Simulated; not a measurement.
Input and command of a calculation (plane waves; scalar-relativistic PAW potentials unless the input names others):

```yaml
crystal:
  lattice:
    - [0.0, 2.6328839396, 2.6328839396]
    - [2.6328839396, 0.0, 2.6328839396]
    - [2.6328839396, 2.6328839396, 0.0]
  atoms:
    - { symbol: Cd, position: [0.0, 0.0, 0.0] }
    - { symbol: S, position: [0.5, 0.5, 0.5] }
basis:
  ecutwfc: 420
kpoints:
  mp_grid: { grid: [12, 12, 12] }
  KSPACING: 400
hamiltonian:
  xc: pbe
scf:
  occupations: { method: gaussian, width: 0.01 }
  max_iter: 100
output:
  forces: true
  eigenvalues: true
  stress: true
```

```bash
dft run input.yaml --threads 1 --pin off --max-ram 2560MiB --backend cpu --events-out ev --progress --plain --runs-dir out
```

**Question.** What is wrong with this input?

**Answer.** The program refuses it, because of a keyword of another program (kpoints.KSPACING: not typed → 400). Without that key it is accepted.

Abridged log:
```
Error: YAML parse error: error: line 13 column 3: unknown field `KSPACING`, expected one of mp_grid, list, band_path, initial_grid, further_shifts
  --> <input>:13:3
   |
11 | kpoints:
12 |   mp_grid: { grid: [12, 12, 12] }
13 |   KSPACING: 400
   |   ^ unknown field `KSPACING`, expected one of mp_grid, list, band_path, initial_grid, further_shifts
14 | hamiltonian:
15 |   xc: pbe
   |
```